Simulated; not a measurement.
**Energy, volume and coordination in KMgF₃**

Level of theory: DFT PBE, scalar-relativistic, plane waves, PAW. All cells share a 420 eV cutoff and Γ-centred k meshes spaced about 0.3 Å⁻¹ or finer (0.25 for metals, 2π included). No spin polarisation.

Temperature and zero-point effects are left out. Rows are sorted by volume; energies count from the lowest form computed. Coordination counts F atoms around K and Mg (those within 1.25 times the shortest such distance or 1.15 times the sum of covalent radii, 1.27 where that leaves under three; a plus sign parts nearer from farther groups).

```tsv
row	form	source	atoms	coordination	V (Å³/atom)	gap on mesh (eV)	ΔE (meV/atom)
1	cubic perovskite type, Pm-3m	invented	5	K 12, Mg 6	13.3	6.96	0
2	Cmcm	invented	10	K 8, Mg 6	13.7	6.55	69
3	P2/m	invented	5	K 10, Mg 6	13.8	6.37	?
4	R-3m	invented	15	K 12, Mg 6	14.7	6.47	52
5	hexagonal perovskite (2H) type, P6_3/mmc	invented	10	K 6+6, Mg 6	15.8	6.33	105
```

The cell of row 3:

```cif
data_structure
_symmetry_space_group_name_H-M 'P2/m'
_symmetry_Int_Tables_number 10
_cell_length_a 3.1089
_cell_length_b 3.9238
_cell_length_c 5.6874
_cell_angle_alpha 90.000
_cell_angle_beta 96.213
_cell_angle_gamma 90.000
_cell_volume 68.97
loop_
_atom_site_label
_atom_site_type_symbol
_atom_site_symmetry_multiplicity
_atom_site_Wyckoff_symbol
_atom_site_fract_x
_atom_site_fract_y
_atom_site_fract_z
_atom_site_occupancy
K1 K 1 b 0.00000 0.50000 0.00000 1
Mg1 Mg 1 c 0.00000 0.00000 0.50000 1
F1 F 2 m 0.45495 0.00000 0.25847 1
F2 F 1 f 0.00000 0.50000 0.50000 1
```

Question: Estimate the missing energy, and say where the row ranks.

Answer: 97 meV/atom, which puts it above row 2 and below row 5. Counting F atoms around K and Mg, row 3 has K 10, Mg 6 and the lowest form (row 1) has K 12, Mg 6.

The Pm-3m cell has the structure into which a cell as deposited in COD relaxes.

Kohn–Sham gaps at this level usually fall short of measured ones. Cells relaxed within their symmetry can be saddle points. Some types were kept out of the candidates beforehand, so the set may lack a known form.

Run times: 12 of the runs behind this (2 unconverged or failed) lasted 13 s to 5.1 min of wall time each (median 68 s), on 1 to 3 threads of Arm Neoverse N1. For example: PBE cell relaxation (9 runs, 5 to 15 atoms), 13 s to 5.1 min each on one thread; PBE phonon run, 3.1 min on 3 threads. Launch command of the longest: `dft run input.yaml --threads 1 --pin off --max-ram 2560MiB --backend cpu --events-out ev --progress --plain --runs-dir out`. Each time covers all that its run computed. The hosts were shared, and the program was a development build.
